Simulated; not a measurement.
The system is Ni.

```
Ni
1.0
    -1.38372    1.38372    1.38372
     1.38372   -1.38372    1.38372
     1.38372    1.38372   -1.38372
Ni
1
Direct
  0.00000 0.00000 0.00000
```

This isn't the form of Ni at room conditions, which is fcc.

Base run:

| Item | Value |
| --- | --- |
| Program | unnamed code |
| Functional | PBE |
| Potentials or basis | built-in PAW |
| Cutoff | 420 eV (not typed: the program's choice for these potentials) |
| k mesh | 11 × 11 × 11 |
| Occupations | fermi-dirac, width 0.05 eV |
| Spin | collinear spin, ferromagnetic start |
| Starting moments | [2.0] μB |
| Fixed moment | 2 μB |

Its results: pressure 38.4 GPa; site moments Ni +1.78 μB.

Question: The run is repeated on the same cell with these changes: fixed moment from 2 μB to 1.2 μB; moments at the start from [2.0] to [1.2]. What comes out?

Answer: Pressure 15.6 GPa; site moments Ni +1.16 μB.

Caveats: the total moment is fixed, so each spin has its own Fermi level; the thresholds are loose for stress; the pressure on the cell as given is tens of GPa (some runs).

Two timed runs behind this (PBE single point) took 1 s of wall time each, on 2 threads of Arm Neoverse V1. Launch command: `dft run input.yaml --threads 2 --pin off --max-ram 5632MiB --backend cpu --events-out ev --progress --plain --runs-dir out`. The hosts were shared with other jobs. The program was a development build.
